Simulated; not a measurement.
AlN: the effect of functional

AlN:

```
CELL_PARAMETERS angstrom
3.07093 0.00000 0.00000
-1.53546 2.65950 0.00000
0.00000 0.00000 4.91368
ATOMIC_POSITIONS crystal
Al 0.66667 0.33333 0.50000
Al 0.33333 0.66667 0.00000
N 0.66667 0.33333 0.88000
N 0.33333 0.66667 0.38000
```

The cell isn't the ideal one: volume scaled by 0.96.

Alike in all runs:

| Item | Value |
| --- | --- |
| Program | unnamed code |
| Task | single point |
| Potentials or basis | all-electron LAPW, scalar-relativistic |
| Basis error allowed | 0.002 eV/atom |
| k mesh | 10 × 10 × 6 |
| Occupations | fermi-dirac, width 0.05 eV |
| Spin | no spin polarisation |

| functional | cutoff | gap on the mesh (eV) | pressure (GPa) | largest force (eV/Å) |
| --- | --- | --- | --- | --- |
| LDA | 357 eV (chosen from the basis error) | 4.60 | 3.9 | 0.15 |
| PBEsol | 356 eV (chosen from the basis error) | 4.50 | 9.0 | 0.16 |
| r2SCAN | 356 eV (chosen from the basis error) | ? | ? | ? |

What does the run with functional r2SCAN give?

gap on the mesh 5.27 eV; pressure 8.3 GPa; largest force 0.16 eV/Å.

A k mesh can miss the band edges.

Wall times with 4 atoms in the input: PBEsol single point, 20 s; LDA single point, 20 s; r2SCAN single point, 25 s. They ran on 2 threads of AMD EPYC 7R43 (Zen 3). Each time covers all that its run computed. The hosts were shared, so the times are rough. The program was a development build.
